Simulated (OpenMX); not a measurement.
KNbO3 under changes of volume

One of the cells (13.082 Å³/atom); the others are scaled copies at fixed shape and fractional positions:

```xyz
5
Lattice="4.0292 0.0000 0.0000 0.0000 4.0292 0.0000 0.0000 0.0000 4.0292" Properties=species:S:1:pos:R:3 pbc="T T T"
Nb    2.0146    2.0146    2.0146
K     0.0000    0.0000    0.0000
O     2.0146    2.0146    0.0000
O     2.0146    0.0000    2.0146
O     0.0000    2.0146    2.0146
```

Measurements of this composition are mostly on another form, of space group No. 38.

- Program: OpenMX 3.8.5
- Functional: PBE
- Potentials or basis: OpenMX 2013 PBE set, Nb7.0-s3p2d1, K10.0-s3p2, O6.0-s2p2, fixed grid of 48 × 48 × 48 points
- k mesh: 7 × 7 × 7
- Occupations: fermi-dirac, width 0.05 eV
- Spin: no spin polarisation

| volume (Å³/atom) | energy over the lowest point (meV/atom) | gap on the mesh (eV) |
| --- | --- | --- |
| 12.297 | ? | ? |
| 12.559 | 46.01 | 1.22 |
| 12.821 | 24.40 | 1.18 |
| 13.082 | 9.99 | 1.14 |
| 13.344 | 2.10 | 1.11 |
| 13.605 | 0.00 | 1.07 |
| 13.867 | 3.17 | 1.04 |

What does the run at 12.297 Å³/atom give?

Energy over the lowest point 75.54 meV/atom; gap on the mesh 1.26 eV.

Worked out: A Birch-Murnaghan fit of order 3 (a polynomial in V^(-2/3)) to the other rows has its minimum at 13.57 Å³/atom with B0 = V·E''(V) = 169 GPa and B' = 4.4. It gives 75.69 meV/atom at 12.297 Å³/atom, against the run's 75.54. A straight line through the other rows of the gap, of slope -1.82 eV per unit of ln V, extrapolates to 1.26 eV, against the run's 1.26.

Energies are extrapolated to zero smearing.

Caveats: an odd mesh through Γ misses points on the zone boundary, where band edges often lie; the basis of atomic orbitals isn't converged, which shifts pressures, moduli and gaps. Spin-orbit coupling on Nb is left out.

Time and hardware: 7 timed runs behind this (PBE single point; inputs of 5 atoms) took 2.4 to 3 min of wall time each (median 2.5 min), on one thread of Arm Neoverse V1. Launch command: `openmx KNbO3.dat -nt 1 > KNbO3.std`. The hosts were shared with other jobs, which can slow a run.
